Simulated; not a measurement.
## AgTe4Au: reading a single point

```yaml
crystal:
  lattice:
    - [8.85382, 0.00000, 0.00000]
    - [0.00000, 4.43679, 0.00000]
    - [-11.89593, 0.00000, 8.19726]
  atoms:
    - { symbol: Te, position: [0.29800, 0.03100, 0.99900] }
    - { symbol: Te, position: [0.70200, 0.03100, 0.50100] }
    - { symbol: Te, position: [0.70200, 0.96900, 0.00100] }
    - { symbol: Te, position: [0.29800, 0.96900, 0.49900] }
    - { symbol: Au, position: [0.00000, 0.00000, 0.00000] }
    - { symbol: Au, position: [0.00000, 0.00000, 0.50000] }
    - { symbol: Ag, position: [0.00000, 0.43300, 0.25000] }
    - { symbol: Ag, position: [0.00000, 0.56700, 0.75000] }
    - { symbol: Te, position: [0.27700, 0.42500, 0.23500] }
    - { symbol: Te, position: [0.72300, 0.42500, 0.26500] }
    - { symbol: Te, position: [0.72300, 0.57500, 0.76500] }
    - { symbol: Te, position: [0.27700, 0.57500, 0.73500] }
```

Method: PBE, no spin polarisation; PAW, plane waves to 420 eV, 5×6×4 Γ-centred mesh, cold occupations (width 0.246 eV), atoms fixed.

(1) Is it stable against the elements?

(2) Which atom feels the largest force, and which way?

(3) What do density and ELF say about some of the short contacts?

(4) Is the cell too large or too small?

(5) Give the Bader charges.

(6) Metal or insulator?

Origin: a database entry at a rescaled volume. Caveats: wide smearing.

## Answers

(1) -0.02 eV an atom against the elements' usual phases (free molecules for gases, crystals otherwise, with no correction for O₂ or N₂), too near zero to call. Relaxing would lower it.

(2) The largest is on Ag7 (and as large on other atoms): 0.67 eV/Å, components (0.00, 0.67, 0.00). It makes 91° with the line to a nearest neighbour, Te9 at 2.63 Å.

(3) Ag–Te at 2.63 Å: least valence density 0.46 e/Å³ and ELF 0.36 there. Te–Au at 2.65 Å: least valence density 0.50 e/Å³ and ELF 0.49 there. Te–Te at 2.86 Å: least valence density 0.40 e/Å³ and ELF 0.63 there. These are pseudo-fields; inside the PAW spheres they differ from the all-electron ones.

(4) The pressure is 5.2 GPa (compression positive), so with the atoms held at these fractions the cell would first expand. The principal stresses 3.7, 4.7, 7.4 GPa differ, so its shape would change too.

(5) Bader charges in e: Ag +0.02, Te +0.04 to +0.12, Au -0.32. In the mean Te gives up most and Au takes most.

(6) It is a metal, with about 1.9 states/eV a cell as the mean within 0.25 eV of the Fermi level, mostly Te p (79 %).

Time and hardware: the run behind this (12 atoms in its input) took 3.1 min of wall time on one thread (processor not recorded). Launch command: `dft run input.yaml --threads 1 --pin off --max-ram 2560MiB --backend cpu --events-out ev --progress --plain --runs-dir out`. The program was a development build.
